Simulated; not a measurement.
Runs of the program on BP. Symmetry: F-43m, No. 216, cubic system. Conventional cell: a = 4.538 Å, b = 4.538 Å, c = 4.538 Å, α = 90.00°, β = 90.00°, γ = 90.00°. P (site symmetry -43m) is surrounded by 4 B at 1.97 Å. B (site symmetry -43m) has 4 P at 1.97 Å as nearest neighbours.

```tsv
task	level	cell	cutoff (eV)	gap on the mesh (eV)	pressure (GPa)
band structure	RPBE	as given	280	1.27	(b)
relaxation of cell and atoms	BLYP	relaxed	-	(a)	0.0
density of states	BLYP+D3(BJ)	as given	283	1.51	-3.4
band structure	r2SCAN	as given	281	1.42	-0.2
```

Alike in all rows: potentials or basis all-electron LAPW, scalar-relativistic; no spin polarisation; k mesh 10 × 10 × 10; smearing fermi-dirac 0.05 eV; basis error allowed 0.001 eV/atom.

Q: Fill in the values left out.

A: (a) 1.56; (b) 3.9.

A k mesh can miss the band edges.

Runs at the PBE level aren't shown here.

Time and hardware: 4 timed runs behind this (inputs of 2 atoms) took 5.6 to 17 s of wall time each, on one thread of Arm Neoverse V1. The hosts were shared, and the program was a development build.
